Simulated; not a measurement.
**All-electron card of InSb**

```
In Sb
1.0
     2.91900    0.00000    0.00000
     0.00000    5.61800    0.00000
     0.00000    0.00000    3.06600
In Sb
1 1
Direct
  0.00000 0.00000 0.00000
  0.00000 0.50000 0.75000
```

Atom numbers follow the list: In1, Sb2.

The cell comes from COD entry 1540804, which wasn't checked; take it as a given geometry. Its inner coordinates are ideal values, not refined ones.

No spin–orbit coupling, which matters for the heavy atoms here.

Levels of theory: DFT, PBE, all-electron LAPW, scalar-relativistic; DFT, PBE, PAW with the program's default frozen-core files, scalar-relativistic.

For LAPW: a Γ-centred 14×7×13 k mesh, Fermi–Dirac smearing of 0.08 eV, basis error target 1 meV/atom, no spin polarisation. PAW takes a cutoff of 420 eV at this cell. The runs share mesh, smearing and spin set-up. Values come from LAPW unless marked.

```json
{
  "Band gap": "none: bands cross the Fermi level, a metal",
  "Volume per atom": "25.14 Å³"
}
```

(1) Give the computed value. Largest force.

(2) Give the computed value. Löwdin charges (with 0.05 e of the cell spilling out of the atomic basis, so their sizes and signs hang on that basis).

(3) Give the computed value. Density of states at the Fermi level (0.2 eV bin).

(4) Pressure at this cell: what does the calculation give?

(5) Give the computed value. Stress xx, yy, zz (compression positive).

(6) Predict this quantity. Bader charges (from the PAW run).

Answers

(1) 0.220 eV/Å on In1.

(2) In1 -0.12, Sb2 0.17 e.

(3) 1.07 states/eV per cell.

(4) 9.92 GPa.

(5) 10.71, 12.60, 6.47 GPa.

(6) In1 +0.12, Sb2 -0.12 e.

Cost: of two timed runs behind this (inputs of 2 atoms), the shorter needed 40 s of wall time and the longer 2.2 min, on one thread (processor not recorded). The program was a development build.
